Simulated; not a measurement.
# CaSi2 (R-3m): settings compared

One crystal, CaSi2, is run at these levels: PBE, BLYP+D4; tasks: single point, electron localisation function.

Everything below comes from runs of the program. Logs are shortened: lines on timing, memory, paths and dates and some standing lists are left out, and cuts for length are marked.

### Step 1. The structure

It takes space group R-3m (No. 166, trigonal). The conventional cell has a = 3.838 Å, b = 3.838 Å, c = 15.836 Å, α = 90.00°, β = 90.00°, γ = 120.00°. Ca (site symmetry -3m) has 8 Si at 3.10 to 3.12 Å as nearest neighbours. Si (site symmetry 3m) has 3 Si at 2.41 Å as nearest neighbours.

The cell is a database's computed one.

### Step 2. Single point, PBE

Input file input.yaml:

```yaml
crystal:
  lattice:
    - [1.9191307342, 1.108010646, 5.2785132902]
    - [-1.9191307342, 1.108010646, 5.2785132902]
    - [0.0, -2.216021292, 5.2785132902]
  atoms:
    - { symbol: Ca, position: [0.0, 0.0, 0.0] }
    - { symbol: Si, position: [0.19683955, 0.19683955, 0.19683955] }
    - { symbol: Si, position: [0.80316045, 0.80316045, 0.80316045] }
hamiltonian:
  xc: pbe
  pseudopotentials: { kind: paw }
kpoints:
  mp_grid: { grid: [8, 8, 8] }
scf:
  occupations: { method: gaussian, width: 0.1 }
output:
  forces: true
  stress: true
  eigenvalues: true
  write_density: true
  write_potential: true
  elf: true
  volumetric_format: npy
```

Potentials or basis: built-in PAW.

Run with:

```bash
dft run input.yaml --threads 2 --pin off --max-ram 5632MiB --backend cpu --events-out ev --progress --plain --runs-dir out
```

Output:

```text
Warning: RAYON_NUM_THREADS=2 ignored (pool sized by the plan → 2); use --threads N
basis.fft_grid_basis auto: the FFT boxes are laid along the combinations [[1, -1, 0], [0, 1, 0], [0, -1, 1]] of the cell's own vectors, 3.838, 5.725 and 3.838 Å long. The dense box has 27×40×27 points. Along the cell's own vectors, as sized, it would have 40×40×40, 2.19 times as many. Of the 12 symmetry operations that the crystal satisfies within crystal.symmetry.tolerance (time reversal apart; of a slab, those that keep its plane) the dense box along the cell's own vectors carries 12, and the one as laid loses 8 of those. basis.fft_grid_basis: typed keeps the cell's own vectors: state it where this run's energies or levels are differenced outside the engine with another run's, or held beside a run that keeps those vectors. Those combinations have planes normal to reciprocal vector 3, as the cell's own vectors have. Each planar average written beside output.write_density, output.write_potential has a row for each plane of the box: 27. The volumetric files lie along those combinations, not along the cell's own vectors: a cube or XSF file states them, and fields.json those of NumPy files.
Engine: dft, x86_64-unknown-linux-gnu
Pseudopotentials: kind: paw
Pseudopotential: Ca, paw, valence charge 10, recommended cutoff 420 eV (normal), Ca.paw
Pseudopotential: Si, paw, valence charge 4, recommended cutoff 420 eV (normal), Si.paw
Functional definition: PBE
  parameter kappa = 0.804
  parameter beta = 0.06672455060314922
  exchange = pbe_x(kappa = kappa, mu = beta*pi^2/3)
  correlation = pbe_c(beta = beta)
Crystal: 3 atoms, lattice volume = 67.346 Å³
Basis set: ecut = 420 eV, 1325 PW (Γ), FFT grids on a1−a2, a2, −a2+a3, exchange–correlation on 54×80×54 points (8 copies of the dense FFT grid, shifted against one another)
Bands: 13, of which v1, the nominal top of the filled ones, is band 9 counted from 1 (8 counted from 0)
Symmetry: 12 space group operations
Space group: R-3m (ITA 166), of the structure as read, at distance tolerance 4.1e-5 Å
k-points: 65 of 512
Non-local potential: Ca, projectors of the file, l = 0: 3, l = 1: 2, l = 2: 2
Non-local potential: Si, projectors of the file, l = 0: 2, l = 1: 2, l = 2: 2
PAW form: soft (Blöchl's): semilocal exchange-correlation on the pseudo side does not see the compensation charge
PAW one-centre angular grid: Ca, 110 points (default); XC on 64 Gauss nodes
PAW one-centre angular grid: Si, 110 points (default); XC on 64 Gauss nodes
Initial density: superposition of atomic densities (neutral atoms: chi_scale 0, normalization atom), corrected by the library's trained network
Initial wavefunctions: pseudopotential atomic-orbital guess
Functional: x = pbe(κ = 0.804, μ = 0.2195149727645171), c = pbe(β = 0.06672455060314922)
SCF iter   1: F=—  HF=-3089.630694 eV  |F-HF|=—  |Δ(HF+E_count)|=         —  Δρ=1.77e-3  dr2=4.85e-3  ethr=1.77e-3  ⟨swp⟩=7.3  Hψ=6082  notcnv=0
preconditioner: auto → Kerker (q_TF=auto, 2.190 Å⁻¹)  [metal: Δε(μ)=0.053 eV  Ē_g=6.890 eV  σ=0.100 eV  W_gap=0.28  n_scr=14 (ndim 8)  ℏωp=14.3 eV  f_vac=0.000  D(μ)=0.91/eV (n_scr^D=2)]
SCF iter   2: F=—  HF=-3089.630524 eV  |F-HF|=—  |Δ(HF+E_count)|=   1.69e-4  Δρ=1.13e-3  dr2=1.90e-3  ethr=2.69e-5  ⟨swp⟩=1.8  Hψ=1469  notcnv=0
SCF iter   3: F=—  HF=-3089.630422 eV  |F-HF|=—  |Δ(HF+E_count)|=   1.03e-4  Δρ=2.65e-4  dr2=1.61e-4  ethr=1.05e-5  ⟨swp⟩=2.2  Hψ=975  notcnv=0
SCF iter   4: F=—  HF=-3089.630413 eV  |F-HF|=—  |Δ(HF+E_count)|=   9.10e-6  Δρ=1.34e-4  dr2=2.34e-5  ethr=8.97e-7  ⟨swp⟩=2.2  Hψ=1005  notcnv=0
SCF iter   5: F=—  HF=-3089.630407 eV  |F-HF|=—  |Δ(HF+E_count)|=   5.71e-6  Δρ=2.43e-5  dr2=6.56e-7  ethr=1.30e-7  ⟨swp⟩=2.0  Hψ=1076  notcnv=0
SCF iter   6: F=-3089.630407 eV  HF=-3089.630407 eV  |F-HF|=9.93e-9  |Δ(HF+E_count)|=   1.22e-7  Δρ=6.45e-6  dr2=5.13e-8  ethr=5.56e-10  ⟨swp⟩=9.5  Hψ=6492  notcnv=0
SCF 1 converged in 6 iterations: F = -3089.630407 eV  dr2 = 5.13e-8
SCF converged after 6 iterations
Free energy (F): -3089.630407 eV
Harris-Foulkes:  -3089.630407 eV  (|F-HF|=9.93e-9)
Internal energy: -3089.625826 eV  (E = F + TS)
E sigma→0 (E₀):  -3089.628116 eV
Entropy (-TS):   -0.004581 eV (-1.527 meV/atom)
Fermi energy:    7.368991 eV
--- Per-component energies (eV) ---
  E_band       = -127.759672
  E_kinetic    = 358.836182
  E_local      = -839.718602  (includes V_loc(G=0)·N_el)
  E_nonlocal   = 115.285673
  E_hartree    = 286.156112
  E_xc         = -247.985627
  E_vxc        = -265.195585  (∫ρ·V_xc dr)
  E_paw        = -1883.702743  (= ΣΔE_a)
  E_vpaw       = -69.281539  (= ΣTr[D̂ρ^β])
  E_aug_tail   = 0.000007  (compensation charges beyond the density's cutoff)
  E_ewald      = -878.496827
  E_smearing   = -0.004581  (= −TS)
  E_closure    = 0.000000  (closes the sum)
  Σ components = -3089.630407   (vs F -3089.630407, Δ=0.00e0)
--- Forces (eV/Å), atoms counted from 1 ---
  atom   1  Ca     0.00000000     0.00000000     0.00000000
  atom   2  Si     0.00000000     0.00000000     0.10397742
  atom   3  Si     0.00000000    -0.00000000    -0.10397742
  max |Σ_I F_I| component: 2.78e-17 eV/Å
--- Stress (GPa, compression-positive) ---
        0.388777      -0.000000      -0.000000
       -0.000000       0.388777       0.000000
       -0.000000       0.000000       0.244061
  P = ⅓ Tr σ = 0.3405 GPa (3.405 kbar)
--- Band table (eV; the first three rows and the last of 65) ---
  k-point 0: bands = ["-33.7034", "-14.7448", "-14.6922", "-14.6922", "-3.8714", "3.0728", "4.9773", "6.3438", "6.3438", "9.2645", "10.2851", "10.2851", "10.2855"]
  k-point 1: bands = ["-33.7015", "-14.7412", "-14.7139", "-14.6971", "-3.6767", "3.0331", "5.2074", "5.2929", "6.0375", "9.5002", "9.8751", "10.0937", "10.7332"]
  k-point 2: bands = ["-33.6970", "-14.7657", "-14.7325", "-14.7091", "-3.1104", "2.4942", "4.1797", "5.4750", "5.8010", "8.4984", "9.1245", "10.4189", "10.4973"]
  k-point 64: bands = ["-33.7033", "-14.7572", "-14.6924", "-14.6924", "-3.5806", "1.4951", "6.6643", "6.6643", "7.7722", "8.7884", "9.0700", "9.0700", "9.9971"]
```

Wall time 1.6 s (2 threads of Intel Xeon Platinum 8488C (Sapphire Rapids), shared host); peak memory 0.42 GiB.

Results:

* Free energy: -3089.6304 eV
* Pressure: 0.3 GPa
* Largest force: 0.104 eV/Å
* Band gap on the k mesh: none (metal or under the smearing width)

Forces on the atoms (eV/Å):
```
Ca   0.000  0.000  0.000
Si   0.000  0.000  0.104
Si   0.000  0.000 -0.104
```

Stress tensor (GPa, compression positive):
```
0.39 0.00 0.00
0.00 0.39 0.00
0.00 0.00 0.24
```

### Step 3. Electron localisation function, BLYP+D4

Changes to input.yaml since step 2:

```diff
@@ -10,4 +10,5 @@
 hamiltonian:
-  xc: pbe
+  xc: blyp
   pseudopotentials: { kind: paw }
+  dispersion: d4
 kpoints:
@@ -15,3 +16,3 @@
 scf:
-  occupations: { method: gaussian, width: 0.1 }
+  occupations: { method: fermi_dirac, width: 0.02 }
 output:
```

Potentials or basis: built-in PAW.

Run with:

```bash
dft run input.yaml --threads 2 --pin off --max-ram 5632MiB --backend cpu --events-out ev --progress --plain --runs-dir out
```

Wall time 1.8 s (2 threads of Intel Xeon Platinum 8488C (Sapphire Rapids), shared host); peak memory 0.42 GiB.

The run converged. Its results:

* Free energy: -3104.0620 eV
* Pressure: -0.7 GPa
* Largest force: 0.217 eV/Å
* Band gap on the k mesh: none (metal or under the smearing width)

Forces in eV/Å, atoms in the order of the input:
```
Ca   0.000  0.000  0.000
Si   0.000  0.000  0.217
Si   0.000  0.000 -0.217
```

Stress tensor (GPa, compression positive):
```
-0.54  0.00  0.00
 0.00 -0.54  0.00
 0.00  0.00 -0.89
```

Levels at points of the mesh, in eV from the Fermi level:
| k point | band 5 | band 6 | band 7 | band 8 | band 9 | band 10 | band 11 | band 12 | band 13 |
| --- | --- | --- | --- | --- | --- | --- | --- | --- | --- |
| (0.00, 0.00, 0.00) | -11.32 | -4.39 | -2.44 | -1.17 | -1.17 | 1.78 | 2.65 | 2.65 | 2.89 |
| (0.00, 0.00, -0.50) | -9.06 | -7.31 | -2.57 | -2.54 | -1.88 | -0.06 | 0.81 | 3.61 | 3.88 |
| (0.00, -0.50, -0.50) | -8.86 | -7.40 | -3.48 | -2.37 | -1.86 | 0.02 | 2.03 | 2.94 | 3.33 |
| (-0.50, -0.50, -0.50) | -11.04 | -5.92 | -0.84 | -0.84 | 0.32 | 1.26 | 1.55 | 1.55 | 2.44 |

Caveat: pairwise dispersion overbinds metals, which lowers pressure and volume; the PAW data sets come from PBE, with cores solved anew for the run's functional, which leaves a small shift of forces and pressure.

### Step 4. Single point, PBE

Changes to input.yaml since step 3:

```diff
@@ -10,5 +10,4 @@
 hamiltonian:
-  xc: blyp
+  xc: pbe
   pseudopotentials: { kind: paw }
-  dispersion: d4
 kpoints:
@@ -16,3 +15,3 @@
 scf:
-  occupations: { method: fermi_dirac, width: 0.02 }
+  occupations: { method: gaussian, width: 0.05 }
 output:
@@ -21,5 +20 @@
   eigenvalues: true
-  write_density: true
-  write_potential: true
-  elf: true
-  volumetric_format: npy
```

Potentials or basis: built-in PAW.

Run with:

```bash
dft run input.yaml --threads 2 --pin off --max-ram 5632MiB --backend cpu --events-out ev --progress --plain --runs-dir out
```

Output:

```text
Warning: RAYON_NUM_THREADS=2 ignored (pool sized by the plan → 2); use --threads N
basis.fft_grid_basis auto: the FFT boxes are laid along the combinations [[1, 0, -1], [0, 1, -1], [0, 0, 1]] of the cell's own vectors, 3.838, 3.838 and 5.725 Å long. The dense box has 27×27×40 points. Along the cell's own vectors, as sized, it would have 40×40×40, 2.19 times as many. Of the 12 symmetry operations that the crystal satisfies within crystal.symmetry.tolerance (time reversal apart; of a slab, those that keep its plane) the dense box along the cell's own vectors carries 12, and the one as laid loses 8 of those. basis.fft_grid_basis: typed keeps the cell's own vectors: state it where this run's energies or levels are differenced outside the engine with another run's, or held beside a run that keeps those vectors.
Engine: dft, x86_64-unknown-linux-gnu
Pseudopotentials: kind: paw
Pseudopotential: Ca, paw, valence charge 10, recommended cutoff 420 eV (normal), Ca.paw
Pseudopotential: Si, paw, valence charge 4, recommended cutoff 420 eV (normal), Si.paw
Functional definition: PBE
  parameter kappa = 0.804
  parameter beta = 0.06672455060314922
  exchange = pbe_x(kappa = kappa, mu = beta*pi^2/3)
  correlation = pbe_c(beta = beta)
Crystal: 3 atoms, lattice volume = 67.346 Å³
[... 40 lines left out ...]
  E_ewald      = -878.496827
  E_smearing   = -0.001203  (= −TS)
  E_closure    = 0.000000  (closes the sum)
  Σ components = -3089.628608   (vs F -3089.628608, Δ=0.00e0)
--- Forces (eV/Å), atoms counted from 1 ---
  atom   1  Ca    -0.00000000     0.00000000    -0.00000000
  atom   2  Si     0.00000000     0.00000000     0.11563576
  atom   3  Si     0.00000000    -0.00000000    -0.11563576
  max |Σ_I F_I| component: 3.70e-17 eV/Å
--- Stress (GPa, compression-positive) ---
        0.383740      -0.000000      -0.000000
       -0.000000       0.383740       0.000000
       -0.000000       0.000000       0.300871
  P = ⅓ Tr σ = 0.3561 GPa (3.561 kbar)
--- Band table (eV; the first three rows and the last of 65) ---
  k-point 0: bands = ["-33.7035", "-14.7450", "-14.6922", "-14.6922", "-3.8715", "3.0744", "4.9788", "6.3438", "6.3438", "9.2639", "10.2849", "10.2849", "10.2861"]
  k-point 1: bands = ["-33.7017", "-14.7414", "-14.7139", "-14.6971", "-3.6768", "3.0348", "5.2084", "5.2931", "6.0374", "9.5002", "9.8757", "10.0942", "10.7331"]
  k-point 2: bands = ["-33.6972", "-14.7656", "-14.7326", "-14.7091", "-3.1105", "2.4952", "4.1800", "5.4748", "5.8024", "8.4990", "9.1248", "10.4196", "10.4975"]
  k-point 64: bands = ["-33.7034", "-14.7573", "-14.6924", "-14.6924", "-3.5809", "1.4967", "6.6641", "6.6641", "7.7720", "8.7903", "9.0704", "9.0704", "9.9980"]
```

It took 1.4 s on 2 threads of Intel Xeon Platinum 8488C (Sapphire Rapids), shared host; peak memory 0.41 GiB.

What came out:

- Free energy: -3089.6286 eV
- Pressure: 0.4 GPa
- Largest force: 0.116 eV/Å
- Band gap on the k mesh: none (metal or under the smearing width)

Forces in eV/Å, atoms in the order of the input:
```
Ca   0.000  0.000  0.000
Si   0.000  0.000  0.116
Si   0.000  0.000 -0.116
```

Stress tensor (GPa, compression positive):
```
0.38 0.00 0.00
0.00 0.38 0.00
0.00 0.00 0.30
```

Levels at points of the mesh, in eV from the Fermi level:
| k point | band 6 | band 7 | band 8 | band 9 | band 10 | band 11 | band 12 | band 13 |
| --- | --- | --- | --- | --- | --- | --- | --- | --- |
| (0.00, 0.00, 0.00) | -4.30 | -2.40 | -1.03 | -1.03 | 1.89 | 2.91 | 2.91 | 2.91 |
| (0.00, 0.00, -0.50) | -7.23 | -2.48 | -2.46 | -1.78 | -0.03 | 0.75 | 3.52 | 3.99 |
| (0.00, -0.50, -0.50) | -7.32 | -3.39 | -2.28 | -1.85 | 0.00 | 2.21 | 3.07 | 3.54 |
| (-0.50, -0.50, -0.50) | -5.88 | -0.71 | -0.71 | 0.40 | 1.41 | 1.69 | 1.69 | 2.62 |

### Step 5. The runs side by side

| task | level | smearing | gap on the mesh (eV) | pressure (GPa) | largest force (eV/Å) |
| --- | --- | --- | --- | --- | --- |
| single point | PBE | gaussian 0.1 eV | none | 0.3 | 0.10 |
| electron localisation function | BLYP+D4 | fermi-dirac 0.02 eV | none | -0.7 | 0.22 |
| single point | PBE | gaussian 0.05 eV | none | 0.4 | 0.12 |

Alike in all rows: potentials or basis built-in PAW; no spin polarisation; cell as given; k mesh 8 × 8 × 8; cutoff (eV) 420.

Every run on the cell as given and a fine mesh finds a metal. The pressure there spans -0.7 GPa (BLYP+D4) to 0.4 GPa (PBE); a positive pressure means that this level wants a larger cell, a negative one a smaller.

Caveats: pairwise dispersion overbinds metals, which lowers pressure and volume (some runs); the PAW data sets come from PBE, with cores solved anew for the run's functional, which leaves a small shift of forces and pressure (some runs).

Total energies depend on the potentials used, so only differences within one code and one set of settings carry meaning.
